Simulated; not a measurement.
Working through a conversion between chain and input file of Er₆FeSb₂, space group P-62m

With the program through its Python package.

Contents of `er6fesb2.xyz`:
```text
9
Lattice="8.11631377 0.0 0.0 -4.05815688 7.02893391 0.0 0.0 0.0 4.13713311" Properties=species:S:1:pos:R:3:initial_magmoms:R:1 pbc="T T T"
Er    1.92318831    0.00000000    2.06856655  3.90
Er   -0.96159415    1.66552993    2.06856655  3.90
Er    3.09656273    5.36340398    2.06856655  3.90
Er    4.89205017    0.00000000    0.00000000  3.90
Er   -2.44602509    4.23663973    0.00000000  3.90
Er    1.61213180    2.79229418    0.00000000  3.90
Fe    0.00000000    0.00000000    0.00000000  4.50
Sb   -0.00000004    4.68595596    2.06856655  0.00
Sb    4.05815692    2.34297795    2.06856655  0.00
```

Notebook, run cell by cell (the value of a cell's last expression is shown):

In [1]:
```python
import dft as az
```

In [2]:
```python
FUNCTIONAL = "lda"
KGRID = (4, 4, 6)
SMEARING = "methfessel_paxton"
SIGMA = 0.1
SCF_TOL = 1e-07
```

In [3]:
```python
cell = az.Crystal.from_extxyz("er6fesb2.xyz")

cell.resolved().tree()["lattice"]
```
Out [3]:
```text
((8.11631377, 0.0, 0.0), (-4.05815688, 7.02893391, 0.0), (0.0, 0.0, 4.13713311))
```

In [4]:
```python
base = (
    cell.calculation()
    .functional(FUNCTIONAL)
    .kpoints(*KGRID)
    .occupations(SMEARING, width=SIGMA)
    .spin("collinear")
    .scf(tolerance=SCF_TOL)
    .optics(broadening_width=0.1)
)
print(base.to_yaml())
```
```text
crystal:
  lattice:
    - [8.11631377, 0.0, 0.0]
    - [-4.05815688, 7.02893391, 0.0]
    - [0.0, 0.0, 4.13713311]
  atoms:
    - { symbol: Er, position: [0.23695342054278418, 0.0, 0.49999999879143364], spin: 3.9 }
    - { symbol: Er, position: [2.7490022045299156e-10, 0.23695342015244528, 0.49999999879143364], spin: 3.9 }
    - { symbol: Er, position: [0.7630465791823157, 0.7630465798475548, 0.49999999879143364], spin: 3.9 }
    - { symbol: Er, position: [0.6027428594594613, 0.0, 0.0], spin: 3.9 }
    - { symbol: Er, position: [-5.509463669565875e-10, 0.6027428603322862, 0.0], spin: 3.9 }
    - { symbol: Er, position: [0.39725713985939876, 0.3972571396677138, 0.0], spin: 3.9 }
    - { symbol: Fe, position: [0.0, 0.0, 0.0], spin: 4.5 }
    - { symbol: Sb, position: [0.33333332941698307, 0.6666666695120484, 0.49999999879143364], spin: 0.0 }
    - { symbol: Sb, position: [0.6666666693509306, 0.3333333304879516, 0.49999999879143364], spin: 0.0 }
kpoints:
  mp_grid:
    grid: [4, 4, 6]
hamiltonian:
  xc: lda
magnetization:
  spin_polarized: true
scf:
  convergence:
    dr2_threshold: 1.0e-07
  occupations:
    method: methfessel_paxton
    width: 0.1
output:
  optics:
    sigma: 0.1
```

The input is only written out: it wasn't run, and its settings aren't tested. The structure comes from a database and needn't be a stable phase.

Cost: the run behind this (9 atoms in its input) needed 0.4 s of wall time on one thread of Intel Xeon Platinum 8559C (Emerald Rapids). The host was shared, and the program was a development build.
